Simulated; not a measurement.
YZn:

```
Y Zn
1.0
     3.56000    0.00000    0.00000
     0.00000    3.56000    0.00000
     0.00000    0.00000    3.56000
Y Zn
1 1
Direct
  0.00000 0.00000 0.00000
  0.50000 0.50000 0.50000
```

* Program: an electronic-structure code
* Task: relaxation of cell and atoms
* Functional: RPBE
* Potentials or basis: built-in PAW
* Cutoff: 420 eV (not typed: the program's choice for these potentials)
* k mesh: 8 × 8 × 8
* Occupations: fermi-dirac, width 0.05 eV
* Spin: no spin polarisation

At the start: volume 22.56 Å³/atom.

Task: Where does the relaxation end?

Result: It ends after 5 steps and the volume is 23.77 Å³/atom (+5.4 %); space group Pm-3m (No. 221, to 0.05 Å).

The path:
```tsv
step	energy change (eV)	largest force (eV/Å)	volume (Å³)
1	0.0000	0.0000	45.12
2	-0.0197	0.0000	48.46
3	-0.0228	0.0000	47.61
4	-0.0229	0.0000	47.54
5	-0.0235	0.0000	47.54
```

Final structure:
```cif
data_structure
_symmetry_space_group_name_H-M 'P 1'
_symmetry_Int_Tables_number 1
_cell_length_a 3.6226
_cell_length_b 3.6226
_cell_length_c 3.6226
_cell_angle_alpha 90.000
_cell_angle_beta 90.000
_cell_angle_gamma 90.000
_cell_volume 47.54
loop_
_atom_site_label
_atom_site_type_symbol
_atom_site_fract_x
_atom_site_fract_y
_atom_site_fract_z
_atom_site_occupancy
Y1 Y 0.00000 0.00000 0.00000 1
Zn1 Zn 0.50000 0.50000 0.50000 1
```

Caveat: the plane-wave basis is chosen anew once the cell has moved, so the energies of steps on either side of that aren't comparable; the PAW data sets come from PBE, with cores solved anew for the run's functional, which leaves a small shift of forces and pressure.

Cost: the RPBE cell relaxation behind this (2 atoms in its input) needed 2.4 s on 2 threads of Intel Xeon 6975P-C (Granite Rapids), with a peak memory of 0.36 GiB. The command was `dft run input.yaml --threads 2 --pin off --max-ram 5632MiB --backend cpu --events-out ev --progress --plain --runs-dir out`. The host was shared with other jobs. The program was a development build.
